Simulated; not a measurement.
Geometry optimisation: input, command and trajectory.

```yaml
crystal:
  lattice:
    - [-5.0794255093, 0.0, -5.4552194197]
    - [-5.0865818084, 0.0, 5.4555769149]
    - [5.0830036588, 6.3021119214, -0.0001787476]
  atoms:
    - { symbol: Al, position: [0.2912638341, 0.4585630724, 0.25] }
    - { symbol: Al, position: [0.5412638341, 0.7085630724, 0.75] }
    - { symbol: Al, position: [0.7902138525, 0.9679461429, 0.2490342116], spin: 0.083 }
    - { symbol: Al, position: [0.0412638341, 0.2085630724, 0.75] }
    - { symbol: Al, position: [0.2124161855, 0.0326113469, 0.2521898563], spin: 0.083 }
    - { symbol: Al, position: [0.4571564845, 0.2921907966, 0.75] }
    - { symbol: Al, position: [0.7071564845, 0.5421907966, 0.25] }
    - { symbol: Al, position: [0.9571564845, 0.7921907966, 0.75] }
    - { symbol: Al, position: [0.5923199705, 0.9074976786, 0.4945771043], spin: 0.083 }
    - { symbol: Al, position: [0.8337856698, 0.1652693637, 0.0] }
    - { symbol: Al, position: [0.0837856698, 0.4152693637, 0.5] }
    - { symbol: Al, position: [0.34784918, 0.6598547395, 0.0032649505], spin: 0.083 }
    - { symbol: Ga, position: [0.9171859203, 0.5834062436, 0.0] }
    - { symbol: Ga, position: [0.1671859203, 0.8334062436, 0.5] }
    - { symbol: Ga, position: [0.4065677579, 0.081527375, -0.0094268017], spin: 0.083 }
    - { symbol: Ga, position: [0.6661570928, 0.3186898903, 0.4877555381], spin: 0.083 }
    - { symbol: "N", position: [0.3830361171, 0.0348040382, 0.4976862695], spin: 0.083 }
    - { symbol: "N", position: [0.611815269, 0.2780886131, 0.0] }
    - { symbol: "N", position: [0.861815269, 0.5280886131, 0.5] }
    - { symbol: "N", position: [0.114968456, 0.7713578671, -0.0130570722], spin: 0.083 }
    - { symbol: "N", position: [0.4800013091, 0.6471696553, 0.25] }
    - { symbol: "N", position: [0.7300013091, 0.8971696553, 0.75] }
    - { symbol: "N", position: [0.9800013091, 0.1471696553, 0.25] }
    - { symbol: "N", position: [0.2300013091, 0.3971696553, 0.75] }
    - { symbol: "N", position: [0.8914651538, 0.7326993069, 0.25] }
    - { symbol: "N", position: [0.1414651538, 0.9826993069, 0.75] }
    - { symbol: "N", position: [0.3959777718, 0.2679236868, 0.2605333029], spin: 0.083 }
    - { symbol: "N", position: [0.6414651538, 0.4826993069, 0.75] }
    - { symbol: "N", position: [0.0255263593, 0.3508139484, 0.0] }
    - { symbol: "N", position: [0.2755263593, 0.6008139484, 0.5] }
    - { symbol: "N", position: [0.524963538, 0.8637570277, 0.0051624965], spin: 0.083 }
    - { symbol: "N", position: [0.7816486531, 0.1009809928, 0.5022517096], spin: 0.083 }
    - { symbol: "N", position: [0.4925149098, 0.9799964187, 0.2727337364], spin: 0.083 }
  host:
    lattice:
      - [5.0830036588, 0.0, -0.0001787476]
      - [0.0, 3.1510559607, 0.0]
      - [-0.0035781495, 0.0, 5.4553981673]
    atoms:
      - { symbol: Al, position: [0.5001730935, 0.5, 0.1672992383] }
      - { symbol: Al, position: [0.000652719, 0.5, 0.8350343121] }
      - { symbol: Al, position: [0.0009449664, 0.0, 0.3314836939] }
      - { symbol: Ga, position: [0.4994078361, 0.0, 0.6662203233] }
      - { symbol: "N", position: [0.1100961179, 0.0, 0.666273344] }
      - { symbol: "N", position: [0.1228290355, 0.5, 0.1671683462] }
      - { symbol: "N", position: [0.6258355393, 0.5, 0.8412341531] }
      - { symbol: "N", position: [0.6236596923, 0.0, 0.3252875891] }
basis:
  ecutwfc: 420
  xc_grid: 2
kpoints:
  mp_grid: { grid: [2, 2, 2], shift: [0.5, 0.5, 0.5] }
hamiltonian:
  xc: pbe
scf:
  occupations: { method: gaussian, width: 0.01 }
output:
  forces: true
  stress: false
  eigenvalues: true
  populations: true
  charged_corrections:
    defect_position: [0.47916667, 0.97916667, 0.25]
    epsilon: [[10.1413, 0.0, -0.0057], [0.0, 8.7777, 0.0], [-0.0057, 0.0, 8.8157]]
  write_density: true
  write_potential: true
  elf: true
  volumetric_format: npy
magnetization:
  spin_polarized: true
relax:
  adjacent_minimum: "off"
  f_tol: 0.025
  max_steps: 45
```

```bash
dft run input.yaml --threads 4 --pin off --max-ram 10240MiB --backend cpu --events-out ev --progress --plain --runs-dir out
```

These are results of DFT PBE, scalar-relativistic, plane waves, PAW, not measurements.

The cell holds a point defect: N interstitial, neutral.

Of 15 frames 6 are shown, positions in Å and forces in eV/Å; the SCF threshold varies from step to step.

```xyz
33
Lattice="-5.0794 0.0000 -5.4552 -5.0866 0.0000 5.4556 5.0830 6.3021 -0.0002" Properties=species:S:1:pos:R:3:forces:R:3 pbc="T T T" step=1 free_energy_over_end_meV_per_atom=153.18
Al   -2.5412    1.5755    0.9128   -1.2936   -0.0020    3.0815
Al   -2.5412    4.7266    0.9128   -0.1713   -0.4833   -0.2874
Al   -7.6715    1.5694    0.9699    0.2690   -0.1939   -1.2804
Al    2.5418    4.7266    0.9126   -0.3117    1.1589   -0.2173
Al    0.0370    1.5893   -0.9809   -1.8681   -1.0364    0.5876
Al    0.0039    4.7266   -0.9000   -0.4543   -0.0896   -0.4225
Al   -5.0791    1.5755   -0.8998    0.6101    0.0161   -0.0535
Al   -5.0791    4.7266   -0.8998    0.3100   -0.3999   -0.1176
Al   -5.1108    3.1169    1.7196    1.1183    0.2962    0.0737
Al   -5.0758    0.0000   -3.6468   -0.1469   -0.0842    0.0855
Al    0.0036    3.1511    1.8084   -0.3207    0.0132    0.1504
Al   -5.1067    0.0206    1.7023    0.3233    0.2055    1.5393
Ga   -7.6263    0.0000   -1.8206   -0.2813   -0.4004   -0.1161
Ga   -2.5469    3.1511    3.6346   -0.3585   -0.1376   -0.3746
Ga   -2.5277   -0.0594   -1.7731   -0.6668    1.8092    0.6668
Ga   -2.5255    3.0739   -1.8955   -0.6425    0.7867    2.3392
N     0.4071    3.1365   -1.8998    2.8188    1.9435    1.2296
N    -4.5222    0.0000   -1.8205    0.0248   -0.2353   -0.0472
N    -4.5222    3.1511   -1.8205   -0.0798   -0.1086   -0.3483
N    -4.5739   -0.0823    3.5810    0.9056    0.8888    0.2524
N    -4.4593    1.5755    0.9121    1.1441   -0.2766   -2.1739
N    -4.4593    4.7266    0.9121   -0.1479    0.0571   -0.1324
N    -4.4557    1.5755   -4.5433   -0.1404    0.0968   -0.3972
N     0.6237    4.7266    0.9119    0.0720   -0.2823   -0.4254
N    -6.9843    1.5755   -0.8659   -0.5342    0.0889    0.6250
N    -1.9049    4.7266    4.5893    0.0184   -0.8137    0.5617
N    -2.0499    1.6419   -0.6985    1.7048   -1.3099   -2.8091
N    -1.9013    4.7266   -0.8661   -0.1448   -0.0632   -0.1188
N    -1.9141    0.0000    1.7746    0.0515   -0.2415    0.1313
N    -1.9141    3.1511    1.7746   -0.0486    0.3410    0.5273
N    -7.0338    0.0325    1.8485   -0.4081   -1.8689   -1.4294
N    -1.9310    3.1652   -3.7132   -0.9192    1.4276   -1.2126
N    -6.1002    1.7188    2.6596   -0.4319   -1.1021    0.1126
33
Lattice="-5.0794 0.0000 -5.4552 -5.0866 0.0000 5.4556 5.0830 6.3021 -0.0002" Properties=species:S:1:pos:R:3:forces:R:3 pbc="T T T" step=4 free_energy_over_end_meV_per_atom=59.50
Al   -2.5526    1.5423    1.0209    0.3641   -0.1677   -0.0681
Al   -2.5642    4.5967    0.8659    0.0820    0.1380    0.3202
Al   -7.6602    1.4402    0.8760   -0.1865    0.0781    0.2266
Al    2.5162    4.8135    0.8971   -0.1739   -0.1747   -0.2838
Al   -0.0750    1.6359   -0.9377    0.7867   -0.2278    0.1147
Al    0.0036    4.7573   -0.8840    0.2535   -0.0435    0.0675
Al   -5.0584    1.5750   -0.9294   -0.2232   -0.0818    0.0202
Al   -5.0776    4.7385   -0.9218   -0.1489    0.2634    0.0815
Al   -4.9835    3.1480    1.8035   -0.0372   -0.3974    0.5328
Al   -5.0765   -0.0177   -3.6592    0.1496    0.1538   -0.0750
Al    0.0408    3.1559    1.7947   -0.2421    0.1045   -0.1728
Al   -5.1788    0.0984    1.8100    0.3360   -0.6216    0.0240
Ga   -7.6563   -0.0280   -1.8103   -0.1000    0.0871    0.0798
Ga   -2.5130    3.1547    3.6840   -0.0067    0.0217    0.0430
Ga   -2.5719   -0.0135   -1.8387    0.2410   -0.1742   -0.1058
Ga   -2.5559    3.0849   -1.7432   -0.3983   -0.2335    0.3766
N     0.6419    3.2313   -1.7664   -0.0202   -0.0334   -0.1743
N    -4.5341    0.0058   -1.8388    0.0387    0.0189   -0.0292
N    -4.5102    3.1586   -1.8374    0.1703   -0.0985    0.0032
N    -4.5519    0.0391    3.6324    0.0100   -0.1071   -0.1020
N    -4.4023    1.5734    0.8329   -0.4373    0.1256    0.4699
N    -4.4591    4.7148    0.8844   -0.0977   -0.1635   -0.0544
N    -4.4743    1.5724   -4.5653    0.0805   -0.1844    0.1182
N     0.6171    4.7733    0.9344   -0.0798    0.0591   -0.0479
N    -6.9696    1.5348   -0.8749    0.1737    0.0009    0.2094
N    -1.8894    4.7395    4.6060    0.0803    0.0285   -0.0103
N    -1.9423    1.4801   -0.7121   -0.0776    0.2772   -0.2094
N    -1.9064    4.6754   -0.8932    0.1014   -0.0760   -0.1419
N    -1.9030   -0.0349    1.8320    0.0397    0.1302   -0.0461
N    -1.8957    3.1112    1.8163    0.0042   -0.1290   -0.0456
N    -7.0761   -0.1891    1.7138    0.0755    0.3151    0.0710
N    -1.9614    3.1581   -3.8309    0.8806   -0.6544    0.5138
N    -6.3605    1.9919    2.5317   -1.6383    1.7666   -1.7052
33
Lattice="-5.0794 0.0000 -5.4552 -5.0866 0.0000 5.4556 5.0830 6.3021 -0.0002" Properties=species:S:1:pos:R:3:forces:R:3 pbc="T T T" step=7 free_energy_over_end_meV_per_atom=16.46
Al   -2.5222    1.5087    1.0101    0.0392    0.1556   -0.1142
Al   -2.5248    4.6110    0.9167   -0.0700    0.0827   -0.0845
Al   -7.6776    1.4299    0.8951    0.0906   -0.2221    0.0731
Al    2.4949    4.8579    0.8010   -0.6178    0.8196   -0.1710
Al   -0.0014    1.5909   -0.8989    0.2371   -0.0984    0.0405
Al    0.0226    4.7377   -0.8878   -0.1259   -0.0867   -0.1190
Al   -5.0781    1.5478   -0.8764   -0.0419    0.1058   -0.0592
Al   -5.0829    4.7407   -0.8892    0.0851   -0.1828    0.0577
Al   -4.9900    3.1187    1.8639   -0.6427   -0.2325   -0.3075
Al   -5.0598   -0.0340   -3.6369   -0.0047   -0.1037   -0.0406
Al    0.0450    3.1530    1.7956   -0.0236   -0.0837    0.1618
Al   -5.1338    0.0242    1.8180    0.2227   -0.1351   -0.0215
Ga   -7.6430   -0.0582   -1.8108    0.0758   -0.0406    0.0951
Ga   -2.4983    3.1366    3.6905    0.1518   -0.1200    0.0064
Ga   -2.5367    0.0003   -1.8631   -0.0153   -0.0801   -0.0086
Ga   -2.6123    3.0155   -1.5678   -0.0988    0.0738   -0.0589
N     0.6469    3.1850   -1.7635   -0.2620   -0.2243   -0.0494
N    -4.5129    0.0013   -1.8208    0.0235   -0.0339    0.0636
N    -4.5227    3.1387   -1.8119   -0.0800    0.0419    0.1092
N    -4.5270    0.0145    3.6336   -0.0549   -0.1029    0.0670
N    -4.4173    1.5597    0.9108   -0.0644   -0.0510    0.1059
N    -4.4288    4.6909    0.9111    0.0687    0.0988    0.1368
N    -4.4599    1.5460   -4.5310    0.0168    0.0892   -0.0357
N     0.6013    4.7695    0.9162   -0.0643    0.0093   -0.0498
N    -6.9679    1.5062   -0.8474   -0.1162    0.0229   -0.0540
N    -1.8822    4.7578    4.5447   -0.0667    0.1230   -0.1966
N    -1.8774    1.4606   -0.7298   -0.0407   -0.1447    0.2103
N    -1.8884    4.6511   -0.8832   -0.0358    0.0749    0.1464
N    -1.8906   -0.0440    1.8285    0.0171   -0.0519   -0.0395
N    -1.8793    3.0815    1.8178    0.0145    0.0842   -0.0462
N    -7.0200   -0.1617    1.7402    0.1336    0.5039    0.0947
N    -1.9551    3.3247   -4.1073    1.5588   -1.1802    0.2805
N    -6.7611    2.3555    2.3250   -0.3094    0.8898   -0.1935
33
Lattice="-5.0794 0.0000 -5.4552 -5.0866 0.0000 5.4556 5.0830 6.3021 -0.0002" Properties=species:S:1:pos:R:3:forces:R:3 pbc="T T T" step=9 free_energy_over_end_meV_per_atom=2.15
Al   -2.5073    1.5082    0.9928   -0.0232    0.0768    0.0894
Al   -2.4987    4.6706    0.9483   -0.0473   -0.0543    0.0355
Al   -7.6469    1.4366    0.9064    0.2294   -0.0445   -0.1664
Al    2.4650    4.8622    0.7850    0.1664    0.1479   -0.2600
Al    0.0107    1.5545   -0.8878   -0.0695    0.0199   -0.1008
Al    0.0049    4.6887   -0.9022   -0.0610   -0.0351   -0.0930
Al   -5.1086    1.5315   -0.8507   -0.0479   -0.0049   -0.0368
Al   -5.1070    4.7093   -0.8439   -0.0644    0.0689   -0.0235
Al   -4.9870    3.0762    1.7940    0.2339   -0.0006    0.1795
Al   -5.0549   -0.0420   -3.6227   -0.0823   -0.0498    0.0268
Al    0.0240    3.1234    1.8394   -0.0967   -0.1151    0.1157
Al   -5.0899   -0.0217    1.8403   -0.0131    0.0539    0.1724
Ga   -7.6523   -0.0651   -1.8007    0.0362   -0.0904   -0.0015
Ga   -2.5218    3.1233    3.6830    0.0280    0.0667   -0.0364
Ga   -2.5574    0.0119   -1.8531    0.1263    0.0819    0.0248
Ga   -2.6501    3.0539   -1.5439    0.0919    0.1844   -0.0996
N     0.6024    3.1279   -1.7990    0.0253    0.0580    0.0208
N    -4.5295   -0.0198   -1.7995   -0.0276    0.0564    0.0141
N    -4.5713    3.1242   -1.7592   -0.1068   -0.0384    0.0639
N    -4.5339   -0.0316    3.6621    0.0634   -0.0734   -0.0373
N    -4.4054    1.4992    0.9271   -0.0228   -0.0121   -0.0331
N    -4.3830    4.7206    0.9371   -0.2061   -0.0895    0.0472
N    -4.4381    1.5503   -4.5169   -0.0417    0.0658    0.0720
N     0.6035    4.7055    0.9274    0.0039   -0.0578    0.0524
N    -7.0034    1.4985   -0.8596    0.0039   -0.1136   -0.0698
N    -1.9191    4.7748    4.5118   -0.0013    0.0633   -0.1349
N    -1.8793    1.4716   -0.7432   -0.0920    0.1493   -0.0967
N    -1.8986    4.6816   -0.8394    0.1233   -0.0523    0.0813
N    -1.8956   -0.0620    1.8276    0.0272    0.0624   -0.0631
N    -1.8886    3.0941    1.8135    0.0030    0.0265    0.0000
N    -6.9788   -0.0792    1.7759   -0.0473   -0.1031   -0.1058
N    -1.6632    3.3338   -4.3450   -0.5599    0.1620    0.3500
N    -6.8814    2.6068    2.2878    0.4486   -0.4089    0.0124
33
Lattice="-5.0794 0.0000 -5.4552 -5.0866 0.0000 5.4556 5.0830 6.3021 -0.0002" Properties=species:S:1:pos:R:3:forces:R:3 pbc="T T T" step=12 free_energy_over_end_meV_per_atom=0.01
Al   -2.5146    1.5158    0.9977   -0.0014    0.0048   -0.0129
Al   -2.5163    4.6657    0.9503   -0.0129   -0.0035   -0.0241
Al   -7.6278    1.4431    0.8743   -0.0100   -0.0197   -0.0244
Al    2.4666    4.8668    0.7714   -0.0038    0.0010   -0.0022
Al    0.0090    1.5605   -0.8877   -0.0088   -0.0077    0.0049
Al    0.0070    4.6933   -0.8984   -0.0022    0.0088   -0.0089
Al   -5.1045    1.5304   -0.8583   -0.0030    0.0006    0.0062
Al   -5.1128    4.7130   -0.8461    0.0144   -0.0030    0.0024
Al   -4.9849    3.0720    1.8100    0.0109    0.0092   -0.0098
Al   -5.0568   -0.0391   -3.6228   -0.0017   -0.0089    0.0048
Al    0.0203    3.1207    1.8414    0.0061    0.0030   -0.0014
Al   -5.0960   -0.0198    1.8464    0.0057   -0.0043    0.0026
Ga   -7.6469   -0.0792   -1.8127    0.0079   -0.0043    0.0029
Ga   -2.5161    3.1276    3.6791    0.0085    0.0025   -0.0001
Ga   -2.5477    0.0303   -1.8582   -0.0015    0.0041    0.0139
Ga   -2.6439    3.0638   -1.5489    0.0135    0.0025   -0.0275
N     0.6131    3.1355   -1.7885   -0.0010    0.0074   -0.0052
N    -4.5250   -0.0165   -1.8013    0.0017   -0.0058   -0.0051
N    -4.5701    3.1265   -1.7595   -0.0001    0.0034   -0.0004
N    -4.5302   -0.0327    3.6631   -0.0015    0.0033    0.0001
N    -4.4120    1.5011    0.9248   -0.0022    0.0073    0.0049
N    -4.4089    4.7079    0.9430   -0.0116   -0.0194   -0.0046
N    -4.4297    1.5540   -4.5140    0.0020   -0.0004    0.0017
N     0.5998    4.7100    0.9316    0.0031   -0.0031    0.0033
N    -6.9952    1.4894   -0.8878   -0.0043   -0.0212   -0.0101
N    -1.9175    4.7787    4.5033    0.0012    0.0139    0.0045
N    -1.8824    1.4845   -0.7370    0.0008   -0.0197    0.0121
N    -1.8936    4.6800   -0.8326   -0.0004    0.0013    0.0005
N    -1.8933   -0.0578    1.8154   -0.0061    0.0088   -0.0003
N    -1.8921    3.0989    1.8136   -0.0063    0.0022   -0.0063
N    -6.9881   -0.0817    1.7612    0.0066    0.0137    0.0118
N    -1.7242    3.3096   -4.3030   -0.0087    0.0265   -0.0175
N    -6.8260    2.5659    2.3226    0.0050   -0.0036    0.0845
33
Lattice="-5.0794 0.0000 -5.4552 -5.0866 0.0000 5.4556 5.0830 6.3021 -0.0002" Properties=species:S:1:pos:R:3:forces:R:3 pbc="T T T" step=15 free_energy_over_end_meV_per_atom=0.00
Al   -2.5152    1.5160    0.9982   -0.0003   -0.0025   -0.0051
Al   -2.5172    4.6673    0.9502   -0.0015    0.0010   -0.0123
Al   -7.6275    1.4449    0.8702   -0.0009   -0.0052   -0.0037
Al    2.4665    4.8645    0.7718   -0.0015    0.0063    0.0012
Al    0.0084    1.5604   -0.8877   -0.0004   -0.0027    0.0018
Al    0.0072    4.6939   -0.8989   -0.0048    0.0045   -0.0001
Al   -5.1044    1.5303   -0.8587   -0.0004   -0.0011   -0.0022
Al   -5.1118    4.7129   -0.8469    0.0030    0.0012   -0.0006
Al   -4.9850    3.0728    1.8100   -0.0020   -0.0047    0.0005
Al   -5.0569   -0.0395   -3.6231   -0.0020   -0.0006   -0.0005
Al    0.0207    3.1213    1.8404    0.0005   -0.0022    0.0018
Al   -5.0961   -0.0192    1.8461    0.0008   -0.0018    0.0034
Ga   -7.6468   -0.0805   -1.8145   -0.0005   -0.0038    0.0044
Ga   -2.5154    3.1279    3.6782    0.0073   -0.0019    0.0009
Ga   -2.5475    0.0302   -1.8569   -0.0006    0.0052   -0.0001
Ga   -2.6434    3.0639   -1.5464    0.0016   -0.0005   -0.0006
N     0.6139    3.1363   -1.7881    0.0030    0.0021   -0.0008
N    -4.5245   -0.0168   -1.8019   -0.0006   -0.0006    0.0002
N    -4.5692    3.1266   -1.7603   -0.0021   -0.0002   -0.0001
N    -4.5302   -0.0325    3.6627   -0.0011    0.0003   -0.0004
N    -4.4129    1.5022    0.9249    0.0029    0.0001   -0.0001
N    -4.4102    4.7066    0.9425   -0.0085   -0.0042   -0.0009
N    -4.4293    1.5538   -4.5141   -0.0003   -0.0004   -0.0012
N     0.5994    4.7108    0.9313    0.0011   -0.0003    0.0010
N    -6.9949    1.4873   -0.8918   -0.0002    0.0009    0.0013
N    -1.9165    4.7782    4.5041   -0.0005    0.0013    0.0022
N    -1.8824    1.4826   -0.7349   -0.0002    0.0006    0.0030
N    -1.8937    4.6809   -0.8316    0.0018   -0.0004    0.0002
N    -1.8937   -0.0587    1.8145   -0.0007    0.0025   -0.0010
N    -1.8923    3.1001    1.8125   -0.0021    0.0004    0.0007
N    -6.9887   -0.0786    1.7614    0.0009    0.0040    0.0046
N    -1.7299    3.3039   -4.3013    0.0047   -0.0008   -0.0009
N    -6.8212    2.5680    2.3307    0.0037    0.0036    0.0035
```

The run took 7.9 min on 4 threads of Intel(R) Xeon(R) Processor @ 2.50GHz (Skylake/Cascade Lake) (shared host), peak memory 1.2 GiB.